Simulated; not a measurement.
# Straining AlGaN$_{2}$

These are results of an electronic-structure code, DFT LDA, scalar-relativistic, plane waves, PAW, not measurements. Settings: 420 eV cutoff, 12×12×6 k-mesh, Gaussian smearing of 0.02 eV, no spin polarisation.

Reference structure (relaxed):

```
CELL_PARAMETERS angstrom
3.11940 0.00000 0.00000
-1.55970 2.70148 0.00000
0.00000 0.00000 5.05209
ATOMIC_POSITIONS crystal
Al 0.00000 0.00000 0.99952
Ga 0.66667 0.33333 0.49720
N 0.66667 0.33333 0.11284
N 0.00000 0.00000 0.62684
```

Deformation: c alone is stretched, the rest of the cell is held and the atoms relax, all within the symmetry that the strain leaves. Energies are extrapolated to zero smearing. Gaps are Kohn–Sham gaps over the whole zone.

```tsv
strain (%)	ΔE (meV/atom)	a (Å)	b (Å)	c (Å)	gap (eV)
-6.0	48.9	3.119	3.119	4.749	3.34
-4.0	21.8	3.119	3.119	4.850	3.31
-2.0	5.4	3.119	3.119	4.951	3.25
+0.0	0.0	3.119	3.119	5.052	3.09
+2.0	5.2	3.119	3.119	5.153	2.86
+4.0	20.6	3.119	3.119	5.254	2.62
+6.0	45.4	3.119	3.119	5.355	2.37
```

Problem. What stiffness (1/V) d²E/dε² at zero strain does a cubic fit over all points give?

Solution. A cubic fit gives (1/V) d²E/dε² = 394 GPa at zero strain (the elastic constant along c at held a and b).

Problem. How fast does the gap move with strain on either side?

Solution. -84 meV per percent on the compressed side and -114 meV per percent on the stretched side; it is indirect at -2.0 %, direct at zero and direct at +2.0 %.

Run times: 14 of the runs behind this (inputs of 4 atoms) took 11 to 60 s of wall time each (median 17 s), on one thread of Arm Neoverse V1 or Intel Xeon at 2.5 GHz (Skylake/Cascade Lake). For example: LDA single point, 12 s; LDA relaxation (6 runs), 30 to 60 s each. Each time covers all that its run computed. The hosts were shared, so the times are rough. The program was a development build.
